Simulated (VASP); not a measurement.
Crystal: YSb.

```
Y Sb
1.0
     0.00000    3.05914    3.05914
     3.05914    0.00000    3.05914
     3.05914    3.05914    0.00000
Y Sb
1 1
Direct
  0.50000 0.50000 0.50000
  0.00000 0.00000 0.00000
```

Base run:

* Program: VASP 6.6.1
* Functional: r2SCAN
* Potentials or basis: VASP PAW PBE potentials, release 64 (Y_sv, Sb)
* Cutoff: 520 eV
* k mesh: 10 × 10 × 10
* Occupations: methfessel-paxton, width 0.1 eV
* Spin: no spin polarisation

Its results: pressure 3.2 GPa.

**Question.** The run is repeated on the same cell with these changes: functional from r2SCAN to LDA; potentials or basis from VASP PAW PBE potentials, release 64 (Y_sv, Sb) to VASP PAW LDA potentials, release 64 (Y_sv, Sb). What comes out?

**Answer.** Pressure -1.8 GPa.

Caveats: the PAW data sets were made with another functional, which shifts forces and pressure a little (some runs).

Wall time of the runs with 2 atoms in the input: LDA band structure, 19 s; r2SCAN band structure, 71 s. They ran on 4 MPI ranks of Intel Xeon Platinum 8488C (Sapphire Rapids). This isn't a like-for-like benchmark. The hosts were shared with other jobs.
